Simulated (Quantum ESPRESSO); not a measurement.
**MnAu in Quantum ESPRESSO: the effect of Hubbard term**

Crystal: MnAu.

```
Au Mn
1.0
     3.20776    0.00000    0.00000
     0.00000    3.20776    0.00000
     0.00000    0.00000    3.20776
Au Mn
1 1
Cartesian
  0.0000 0.0000 0.0000
  1.6039 1.6039 1.6039
```

The cell comes from a database or a generator and needn't be the stable form of this composition.

Alike in all runs:

| Property | Result |
| --- | --- |
| Program | Quantum ESPRESSO 7.5 |
| Task | single point |
| Functional | PBEsol |
| Potentials or basis | GBRV 1.5 PBEsol |
| Cutoff | 612 eV |
| Density cutoff | 4898 eV |
| k mesh | 8 × 8 × 8 |
| Occupations | fermi-dirac, width 0.05 eV |
| Spin | collinear spin, ferromagnetic start |
| Starting moments | [0.0, 4.0] μB |
| Hubbard projectors | ortho-atomic |
| Mixing beta | 0.3 |
| Most SCF iterations | 120 |
| SCF threshold | 4e-10 Ry |

One run gave: pressure 1.0 GPa; moment 4.45 μB. Which Hubbard term did it use?
A. Au d U = 1 eV, Mn d U = 1 eV
B. Au d U = 2 eV, Mn d U = 2 eV
C. Au d U = 3 eV, Mn d U = 3 eV
D. Au d U = 5 eV, Mn d U = 5 eV
E. Au d U = 6 eV, Mn d U = 6 eV

B.

| Hubbard term | pressure (GPa) | moment (μB) |
| --- | --- | --- |
| none | -6.1 | 4.09 |
| Au d U = 1 eV, Mn d U = 1 eV | -2.4 | 4.28 |
| Au d U = 2 eV, Mn d U = 2 eV | 1.0 | 4.45 |
| Au d U = 3 eV, Mn d U = 3 eV | 4.2 | 4.56 |
| Au d U = 4 eV, Mn d U = 4 eV | 7.3 | 4.70 |
| Au d U = 5 eV, Mn d U = 5 eV | 9.3 | 4.72 |
| Au d U = 6 eV, Mn d U = 6 eV | 11.5 | 4.75 |
| Au d U = 8 eV, Mn d U = 8 eV | 15.9 | 4.86 |

Caveats: the U is typed as a test and isn't derived for this compound (some runs).

Not every run made on this cell is shown here.

Wall-clock times with 2 atoms in the input: PBEsol single point, 14 s; PBEsol+U single point (7 runs), 10 to 15 s each. They ran on 2 MPI ranks of AMD EPYC 9R45 (Zen 5). This isn't a like-for-like benchmark. The hosts were shared, so the times are rough.
